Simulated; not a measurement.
Input for the program (plane-wave DFT, PAW):

```yaml
crystal:
  lattice:
    - [1.6107582857, 0.9299717298, 5.2458399937]
    - [-1.6107582857, 0.9299717298, 5.2458399937]
    - [0.0, -1.8599434598, 5.2458399937]
  atoms:
    - { symbol: Ti, position: [0.5, 0.5, 0.5] }
    - { symbol: Ta, position: [0.0, 0.0, 0.0] }
    - { symbol: C, position: [0.7504676841, 0.7504676841, 0.7504676841] }
    - { symbol: C, position: [0.2495323159, 0.2495323159, 0.2495323159] }
basis:
  ecutwfc: 420
kpoints:
  mp_grid: { grid: [15, 15, 15] }
hamiltonian:
  xc: pbe
scf:
  occupations: { method: gaussian, width: 0.1 }
output:
  forces: true
  stress: true
  eigenvalues: true
relax:
  adjacent_minimum: "off"
  f_tol: 0.01
  max_steps: 30
  cell: { stress_tol: 0.1, fix: [volume] }
```

Launched with
```bash
dft run input.yaml --threads 1 --pin off --max-ram 2560MiB --backend cpu --events-out ev --progress --plain --runs-dir out
```

Theory: DFT PBE, scalar-relativistic, plane waves, PAW.

Part of what the program printed, abridged:

```
Pseudopotentials: kind: paw
Pseudopotential: Ti, paw, valence charge 12, recommended cutoff 420 eV (normal)
Pseudopotential: Ta, paw, valence charge 13, recommended cutoff 420 eV (normal)
Pseudopotential: C, paw, valence charge 4, recommended cutoff 420 eV (normal)
Functional definition: PBE
Crystal: 4 atoms, lattice volume = 47.148 Å³
Basis set: ecut = 420 eV, 923 PW (Γ), FFT grids on a1−a3, a2−a3, a3, exchange–correlation on 48×48×80 points (8 copies of the dense FFT grid, shifted against one another)
Bands: 21, of which v1, the nominal top of the filled ones, is band 17 counted from 1 (16 counted from 0)
Symmetry: 12 space group operations
Space group: R-3m (ITA 166), of the structure as read, at distance tolerance 3.6e-5 Å
k-points: 344 of 3375
Initial density: superposition of atomic densities (neutral atoms: chi_scale 0, normalization atom), corrected by the library's trained network
Initial wavefunctions: pseudopotential atomic-orbital guess
Functional: x = pbe(κ = 0.804, μ = 0.21951497), c = pbe(β = 0.06672455)
SCF iter   1: F=—  HF=-12936.565897 eV  |F-HF|=—  |Δ(HF+E_count)|=         —  Δρ=2.24e-3  dr2=2.96e-3  ethr=1.77e-3  ⟨swp⟩=5.0  Hψ=31702  notcnv=0
SCF iter   2: F=—  HF=-12936.565567 eV  |F-HF|=—  |Δ(HF+E_count)|=   3.30e-4  Δρ=1.17e-3  dr2=7.45e-4  ethr=8.96e-6  ⟨swp⟩=1.3  Hψ=10246  notcnv=0
SCF iter   3: F=—  HF=-12936.565535 eV  |F-HF|=—  |Δ(HF+E_count)|=   3.22e-5  Δρ=2.36e-4  dr2=4.73e-5  ethr=2.26e-6  ⟨swp⟩=2.0  Hψ=9522  notcnv=0
SCF iter   4: F=—  HF=-12936.565531 eV  |F-HF|=—  |Δ(HF+E_count)|=   4.49e-6  Δρ=4.88e-5  dr2=1.80e-6  ethr=1.43e-7  ⟨swp⟩=2.0  Hψ=9519  notcnv=0
SCF iter   5: F=—  HF=-12936.565530 eV  |F-HF|=—  |Δ(HF+E_count)|=   2.73e-7  Δρ=1.43e-5  dr2=1.37e-7  ethr=5.46e-9  ⟨swp⟩=2.0  Hψ=10029  notcnv=0
SCF iter   6: F=-12936.565530 eV  HF=-12936.565530 eV  |F-HF|=1.10e-9  |Δ(HF+E_count)|=   1.22e-8  Δρ=2.56e-6  dr2=3.90e-9  ethr=3.03e-10  ⟨swp⟩=4.6  Hψ=23787  notcnv=0
SCF 1 converged in 6 iterations: F = -12936.565530 eV  dr2 = 3.90e-9
relax step   1: F+E_penalty+E_count = -12936.56553035 eV  Δ(F+E_penalty+E_count) = +0.000e0 eV  max|allowed force component| = 1.468e-1 eV/Å  Δτ_max = 0.0000 Å  P = -22.365 GPa  Ω = 47.148 Å³  fix = [volume]  reactions: volume -22.365 GPa (6 SCF iters, dr2 threshold 1.00e-7 eV, accepted)
Initial density: handed on by an earlier stage of this run
Initial wavefunctions: those handed on with the density
SCF iter   1: F=—  HF=-12936.566879 eV  |F-HF|=—  |Δ(HF+E_count)|=         —  Δρ=1.08e-3  dr2=1.28e-3  ethr=3.80e-6  ⟨swp⟩=1.3  Hψ=36768  notcnv=0
SCF iter   2: F=—  HF=-12936.566755 eV  |F-HF|=—  |Δ(HF+E_count)|=   1.24e-4  Δρ=5.88e-4  dr2=4.35e-4  ethr=3.80e-6  ⟨swp⟩=1.0  Hψ=7240  notcnv=0
SCF iter   3: F=—  HF=-12936.566682 eV  |F-HF|=—  |Δ(HF+E_count)|=   7.31e-5  Δρ=6.74e-5  dr2=5.27e-6  ethr=1.32e-6  ⟨swp⟩=2.0  Hψ=9013  notcnv=0
SCF iter   4: F=—  HF=-12936.566681 eV  |F-HF|=—  |Δ(HF+E_count)|=   5.36e-7  Δρ=1.94e-5  dr2=2.45e-7  ethr=1.60e-8  ⟨swp⟩=2.0  Hψ=9594  notcnv=0
SCF iter   5: F=-12936.566681 eV  HF=-12936.566681 eV  |F-HF|=7.90e-9  |Δ(HF+E_count)|=   6.42e-8  Δρ=4.99e-6  dr2=1.69e-8  ethr=7.42e-10  ⟨swp⟩=2.0  Hψ=10534  notcnv=0
SCF iter   6: F=-12936.566681 eV  HF=-12936.566681 eV  |F-HF|=7.64e-11  |Δ(HF+E_count)|=   1.13e-9  Δρ=1.10e-6  dr2=5.91e-10  ethr=5.11e-11  ⟨swp⟩=2.0  Hψ=21217  notcnv=0
SCF 2 converged in 6 iterations: F = -12936.566681 eV  dr2 = 5.91e-10
relax step   2: F+E_penalty+E_count = -12936.56668108 eV  Δ(F+E_penalty+E_count) = -1.151e-3 eV  max|allowed force component| = 2.176e-2 eV/Å  Δτ_max = 0.0096 Å  P = -22.099 GPa  Ω = 47.148 Å³  energy of the carried Pulay correction = -1.120e-17 eV  fix = [volume]  reactions: volume -22.099 GPa (6 SCF iters, dr2 threshold 4.00e-7 eV, accepted)
SCF iter   1: F=—  HF=-12936.566627 eV  |F-HF|=—  |Δ(HF+E_count)|=         —  Δρ=2.75e-4  dr2=7.95e-5  ethr=2.35e-7  ⟨swp⟩=2.3  Hψ=42152  notcnv=0
SCF iter   2: F=—  HF=-12936.566622 eV  |F-HF|=—  |Δ(HF+E_count)|=   5.77e-6  Δρ=1.42e-4  dr2=2.23e-5  ethr=2.35e-7  ⟨swp⟩=1.1  Hψ=7267  notcnv=0
SCF iter   3: F=—  HF=-12936.566619 eV  |F-HF|=—  |Δ(HF+E_count)|=   2.83e-6  Δρ=1.87e-5  dr2=4.97e-7  ethr=6.75e-8  ⟨swp⟩=1.4  Hψ=7606  notcnv=0
SCF iter   4: F=-12936.566619 eV  HF=-12936.566619 eV  |F-HF|=2.04e-8  |Δ(HF+E_count)|=   1.29e-7  Δρ=5.57e-6  dr2=2.85e-8  ethr=1.51e-9  ⟨swp⟩=1.7  Hψ=7830  notcnv=0
SCF iter   5: F=-12936.566619 eV  HF=-12936.566619 eV  |F-HF|=1.56e-9  |Δ(HF+E_count)|=   6.08e-9  Δρ=2.11e-6  dr2=2.37e-9  ethr=8.63e-11  ⟨swp⟩=2.0  Hψ=10039  notcnv=0
SCF iter   6: F=-12936.566619 eV  HF=-12936.566619 eV  |F-HF|=4.73e-11  |Δ(HF+E_count)|=  3.93e-10  Δρ=4.57e-7  dr2=1.15e-10  ethr=7.19e-12  ⟨swp⟩=1.2  Hψ=19290  notcnv=0
SCF 3 converged in 6 iterations: F = -12936.566619 eV  dr2 = 1.15e-10
relax step   3: F+E_penalty+E_count = -12936.56661855 eV  Δ(F+E_penalty+E_count) = +6.253e-5 eV  max|allowed force component| = 1.390e-2 eV/Å  Δτ_max = 0.0005 Å  P = -22.125 GPa  Ω = 47.148 Å³  energy of the carried Pulay correction = +5.846e-15 eV  fix = [volume]  (6 SCF iters, dr2 threshold 2.35e-7 eV, rejected (line search))
SCF iter   1: F=—  HF=-12936.566772 eV  |F-HF|=—  |Δ(HF+E_count)|=         —  Δρ=1.56e-4  dr2=9.28e-6  ethr=2.83e-8  ⟨swp⟩=3.2  Hψ=45097  notcnv=0
SCF iter   2: F=—  HF=-12936.566772 eV  |F-HF|=—  |Δ(HF+E_count)|=   2.14e-7  Δρ=8.29e-5  dr2=2.42e-6  ethr=2.81e-8  ⟨swp⟩=1.1  Hψ=7289  notcnv=0
SCF iter   3: F=—  HF=-12936.566770 eV  |F-HF|=—  |Δ(HF+E_count)|=   1.77e-6  Δρ=1.04e-5  dr2=4.29e-8  ethr=7.34e-9  ⟨swp⟩=2.2  Hψ=9510  notcnv=0
SCF iter   4: F=—  HF=-12936.566770 eV  |F-HF|=—  |Δ(HF+E_count)|=   4.41e-9  Δρ=2.37e-6  dr2=2.13e-9  ethr=1.30e-10  ⟨swp⟩=2.0  Hψ=9604  notcnv=0
SCF iter   5: F=-12936.566770 eV  HF=-12936.566770 eV  |F-HF|=4.18e-11  |Δ(HF+E_count)|=  2.18e-11  Δρ=4.25e-7  dr2=9.49e-11  ethr=6.46e-12  ⟨swp⟩=2.2  Hψ=10149  notcnv=0
SCF iter   6: F=-12936.566770 eV  HF=-12936.566770 eV  |F-HF|=7.28e-12  |Δ(HF+E_count)|=  7.28e-12  Δρ=1.28e-7  dr2=9.58e-12  ethr=1.00e-12  ⟨swp⟩=2.8  Hψ=24356  notcnv=0
SCF 4 converged in 6 iterations: F = -12936.566770 eV  dr2 = 9.58e-12
relax step   4: F+E_penalty+E_count = -12936.56677030 eV  Δ(F+E_penalty+E_count) = -8.922e-5 eV  max|allowed force component| = 5.261e-4 eV/Å  Δτ_max = 0.0013 Å  P = -22.140 GPa  Ω = 47.148 Å³  energy of the carried Pulay correction = +1.568e-16 eV  fix = [volume]  reactions: volume -22.140 GPa (6 SCF iters, accepted)
Initial wavefunctions: pseudopotential atomic-orbital guess (no wavefunctions were taken with the density)
SCF iter   1: F=—  HF=-12936.566777 eV  |F-HF|=—  |Δ(HF+E_count)|=         —  Δρ=1.60e-6  dr2=2.08e-10  ethr=6.79e-8  ⟨swp⟩=3.4  Hψ=50207  notcnv=0
SCF iter   2: F=—  HF=-12936.566777 eV  |F-HF|=—  |Δ(HF+E_count)|=   5.29e-7  Δρ=8.95e-7  dr2=6.89e-11  ethr=1.00e-12  ⟨swp⟩=3.8  Hψ=18285  notcnv=0
SCF iter   3: F=-12936.566777 eV  HF=-12936.566777 eV  |F-HF|=5.28e-11  |Δ(HF+E_count)|=  1.80e-10  Δρ=4.10e-7  dr2=1.01e-11  ethr=1.00e-12  ⟨swp⟩=1.0  Hψ=7224  notcnv=0
SCF iter   4: F=-12936.566777 eV  HF=-12936.566777 eV  |F-HF|=9.09e-12  |Δ(HF+E_count)|=  5.64e-11  Δρ=3.09e-8  dr2=5.52e-13  ethr=1.00e-12  ⟨swp⟩=1.0  Hψ=7224  notcnv=0
SCF iter   5: F=-12936.566777 eV  HF=-12936.566777 eV  |F-HF|=1.82e-12  |Δ(HF+E_count)|=  9.09e-12  Δρ=9.64e-9  dr2=6.75e-14  ethr=1.00e-12  ⟨swp⟩=1.0  Hψ=7224  notcnv=0
SCF iter   6: F=-12936.566777 eV  HF=-12936.566777 eV  |F-HF|=1.27e-11  |Δ(HF+E_count)|=  3.64e-12  Δρ=3.12e-9  dr2=6.47e-15  ethr=1.00e-12  ⟨swp⟩=1.0  Hψ=7224  notcnv=0
SCF iter   7: F=-12936.566777 eV  HF=-12936.566777 eV  |F-HF|=1.82e-12  |Δ(HF+E_count)|=  5.46e-12  Δρ=1.32e-9  dr2=1.13e-15  ethr=1.00e-12  ⟨swp⟩=1.0  Hψ=15824  notcnv=0
SCF 5 converged in 7 iterations: F = -12936.566777 eV  dr2 = 1.13e-15
SCF converged after 7 iterations
Free energy (F): -12936.566777 eV
Harris-Foulkes:  -12936.566777 eV  (|F-HF|=1.82e-12)
Internal energy: -12936.559628 eV  (E = F + TS)
E sigma→0 (E₀):  -12936.563203 eV
Entropy (-TS):   -0.007149 eV (-1.787 meV/atom)
Fermi energy:    15.619963 eV
--- Per-component energies (eV) ---
  E_band       = -238.884483
  E_kinetic    = 805.854510
  E_local      = -1457.930068  (includes V_loc(G=0)·N_el)
  E_nonlocal   = 71.572184
  E_hartree    = 539.607980
  E_xc         = -411.390492
  E_vxc        = -444.332422  (∫ρ·V_xc dr)
  E_paw        = -9639.706569  (= ΣΔE_a)
  E_vpaw       = -293.264922  (= ΣTr[D̂ρ^β])
  E_aug_tail   = 0.000275  (compensation charges beyond the density's cutoff)
  E_ewald      = -2844.567448
  E_smearing   = -0.007149  (= −TS)
--- Forces (eV/Å), atoms counted from 1 ---
  atom   1  Ti     0.00000000     0.00000000     0.00000000
  atom   2  Ta     0.00000000     0.00000000     0.00000000
  atom   3  C      0.00000000     0.00000000    -0.00053209
  atom   4  C      0.00000000     0.00000000     0.00053209
--- Stress (GPa, compression-positive) ---
      -22.139769       0.000000       0.000000
        0.000000     -22.139769       0.000000
        0.000000       0.000000     -22.138247
  P = ⅓ Tr σ = -22.1393 GPa (-221.393 kbar)
--- Band table (eV; the first three rows and the last of 344) ---
  k-point 0: bands = ["-53.0526", "-41.8812", "-19.5987", "-19.3637", "-19.3637", "-18.1319", "-17.9981", "-17.9981", "2.3990", "5.9075", "8.7397", "11.6041", "11.6041", "15.2702", "15.2702", "15.3204", "16.0115", "16.0225", "16.0225", "16.4833", "16.4833"]
  k-point 1: bands = ["-53.0516", "-41.8801", "-19.5945", "-19.3823", "-19.3680", "-18.1315", "-18.0075", "-18.0003", "2.4922", "5.8507", "8.8527", "11.6121", "11.6540", "14.8062", "14.9769", "15.0348", "15.3375", "16.0427", "16.3537", "16.8627", "17.4608"]
  k-point 2: bands = ["-53.0490", "-41.8772", "-19.5827", "-19.4344", "-19.3799", "-18.1304", "-18.0341", "-18.0064", "2.7619", "5.7090", "9.1611", "11.6161", "11.7916", "13.6973", "14.3442", "14.4613", "15.3202", "16.2250", "16.8251", "17.3904", "17.6052"]
  k-point 343: bands = ["-53.0516", "-41.8802", "-19.5713", "-19.3825", "-19.3678", "-18.1613", "-18.0075", "-18.0006", "3.3208", "4.2721", "11.3038", "11.7457", "12.3297", "12.7042", "13.2168", "13.4042", "16.0054", "16.2633", "16.7365", "16.7722", "17.1712"]
--- Relaxed structure (4 steps of the walk, 3 accepted, 1 SCFs on fresh bases) ---
  F+E_penalty+E_count = -12936.56677713 eV   max|allowed force component| = 5.321e-4 eV/Å   (the final SCF, on the basis selected at the relaxed cell)
  cell:  # Å, volume = 47.1483 Å³
    - [1.61043868, 0.92978720, 5.24792234]
    - [-1.61043868, 0.92978720, 5.24792234]
    - [0.0, -1.85957441, 5.24792234]
  atoms:
    - { symbol: Ti, position: [0.50000000, 0.50000000, 0.5] }
    - { symbol: Ta, position: [0.0, 0.0, 0.0] }
    - { symbol: C, position: [0.74993801, 0.74993801, 0.74993801] }
    - { symbol: C, position: [0.25006198, 0.25006198, 0.25006198] }
```

The relaxation met its thresholds.

Time: 100 s on 1 thread of Intel(R) Xeon(R) Platinum 8175M CPU @ 2.50GHz (Skylake/Cascade Lake), with other jobs on the host, peak memory 0.65 GiB.

Spin–orbit coupling is left out, which can shift energies with elements as heavy as these.